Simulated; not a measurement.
What does this script print? It uses an electronic-structure code, Python API.

The script, `drho_rbho.py`:
```python
'''Density of RbHO less that of its sublattices.'''

import argparse
import warnings

import dft
import numpy as np

parser = argparse.ArgumentParser(description='Density of RbHO less that of its sublattices.')
parser.add_argument('--xc', required=True, help='exchange-correlation functional')
parser.add_argument('--occupations', required=True, help='how the bands are filled')
parser.add_argument('--smearing-width', type=float, default=0.1, help='smearing width (eV)')
parser.add_argument('--cutoff-ev', type=float, required=True, help='plane-wave cutoff (eV)')
parser.add_argument('--kgrid', type=int, nargs=3, default=[6, 6, 4], help='k-point sampling')
args = parser.parse_args()

VECTORS = np.array([
    [4.172359, 0.0, 0.0],
    [0.0, 4.156202, 0.0],
    [-1.455682, 0.0, 5.771726],
])
SITES = [
    ('Rb', [0.173337, 0.25, 0.288281]),
    ('Rb', [0.826663, 0.75, 0.711719]),
    ('H', [0.477849, 0.25, 0.92235]),
    ('H', [0.522151, 0.75, 0.07765]),
    ('O', [0.329042, 0.25, 0.769893]),
    ('O', [0.670958, 0.75, 0.230107]),
]


def build(cell):
    crystal = dft.Crystal(lattice=dft.Lattice.of(cell))
    for symbol, position in SITES:
        crystal = crystal.atom(symbol, position)
    return crystal

warnings.simplefilter('ignore', dft.DeckWarning)

# same cell, cutoff and mesh for the crystal and its parts
def solve(crystal):
    return (
        crystal.calculation()
        .functional(args.xc)
        .occupations(args.occupations, width=args.smearing_width)
        .basis(args.cutoff_ev, grid_basis='typed')
        .kpoints(*args.kgrid)
        .density()
        .run(threads=1)
    )


whole = solve(build(VECTORS))
difference = whole.density().channels[0].density_e_per_ang3.copy()
binding = whole.report['free_energy_ev']
for element in ['Rb', 'H', 'O']:
    part = dft.Crystal(lattice=dft.Lattice.of(VECTORS))
    for symbol, position in SITES:
        if symbol == element:
            part = part.atom(symbol, position)
    alone = solve(part)
    difference -= alone.density().channels[0].density_e_per_ang3
    binding -= alone.report['free_energy_ev']
    print(f'{element} sublattice: {alone.report["n_electrons"]:g} electrons, {alone.report["n_iterations"]} iterations')

voxel = abs(np.linalg.det(VECTORS)) / difference.size
print(f'energy of the crystal less its unpolarised sublattices: {binding / len(SITES):.4f} eV/atom')
print(f'net charge of the difference {difference.sum() * voxel:.5f} e, charge rearranged {0.5 * np.abs(difference).sum() * voxel:.3f} e')
print(f'extremes {difference.min():.4f} and {difference.max():.4f} e/A^3')
for (symbol, position) in SITES:
    index = tuple(int(round(p * n)) % n for p, n in zip(position, difference.shape))
    print(f'  change of the pseudo-density at the grid point nearest {symbol}: {difference[index]:+.4f} e/A^3')
profile = difference.mean(axis=(0, 1))
print('planar mean along the third vector:', np.round(profile[:: max(len(profile) // 12, 1)], 4))
```

Output of `python drho_rbho.py --xc LDA --occupations Fermi-Dirac --cutoff-ev 460.0`:
```text
Rb sublattice: 18 electrons, 7 iterations
H sublattice: 2 electrons, 6 iterations
O sublattice: 12 electrons, 10 iterations
energy of the crystal less its unpolarised sublattices: -3.9765 eV/atom
net charge of the difference -0.00000 e, charge rearranged 1.279 e
extremes -0.4015 and 0.7911 e/A^3
  change of the pseudo-density at the grid point nearest Rb: -0.0328 e/A^3
  change of the pseudo-density at the grid point nearest Rb: -0.0328 e/A^3
  change of the pseudo-density at the grid point nearest H: +0.4877 e/A^3
  change of the pseudo-density at the grid point nearest H: +0.4877 e/A^3
  change of the pseudo-density at the grid point nearest O: -0.0803 e/A^3
  change of the pseudo-density at the grid point nearest O: -0.0803 e/A^3
planar mean along the third vector: [-0.0373 -0.0167  0.0119  0.0128  0.0247  0.0089 -0.0071 -0.0165 -0.0165
 -0.0071  0.0089  0.0247  0.0128  0.0119 -0.0167]
```

Caveats:
- Grid values close to the nuclei reflect the PAW or pseudopotential construction, not the all-electron fields.
- The structure comes from a database of computed cells and needn't be a stable or known phase.
- Charge moved counts every rearrangement, bonding and polarisation too, and is no transfer between atoms; the bare sublattices are artificial references. Values near the nuclei depend on the potentials.
- Run time: 16 s on 1 thread of Arm Neoverse V1, on a shared host, peak memory 0.45 GiB.
